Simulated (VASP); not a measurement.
YNi2B2C:

```
Y Ni C B
1.0
    -1.77439    1.77439    5.18626
     1.77439   -1.77439    5.18626
     1.77439    1.77439   -5.18626
Y Ni C B
1 2 1 2
Direct
  0.50000 0.50000 0.00000
  0.25000 0.75000 0.50000
  0.75000 0.25000 0.50000
  0.00000 0.00000 0.00000
  0.85610 0.85610 0.00000
  0.14390 0.14390 0.00000
```

The cell is a database's computed one.

Base run:

```yaml
Program: VASP 6.6.1
Functional: TPSS
Potentials_or_basis: VASP PAW PBE potentials, release 64 (Y_sv, Ni, C, B)
Cutoff: 520 eV
k_mesh: 8 × 8 × 8
Occupations: fermi-dirac, width 0.05 eV
Spin: collinear spin, ferromagnetic start
Starting_moments: "[0.0, 1.0, 1.0, 0.0, 0.0, 0.0] μB"
```

Its results: pressure -2.5 GPa; net moment 0.00 μB per cell; largest force 0.025 eV/Å.

Question: The run is repeated on the same cell with these changes: functional from TPSS to revTPSS; further incar settings from ALGO = Normal; EDIFF = 1e-07 to ALGO = Normal; EDIFF = 1e-07; NBANDS = 34. What comes out?

Answer: Pressure -4.4 GPa; net moment 0.00 μB per cell; largest force 0.136 eV/Å.

Caveats: the PAW data sets were made with another functional, which shifts forces and pressure a little.

Wall time of the runs with 6 atoms in the input: TPSS band structure, 52 min; revTPSS band structure, 56 min. They ran on one MPI rank of Intel Xeon Platinum 8488C (Sapphire Rapids). Launch command: `mpirun -np 1 vasp_std > vasp.out`. This isn't a like-for-like benchmark. The hosts were shared with other jobs.
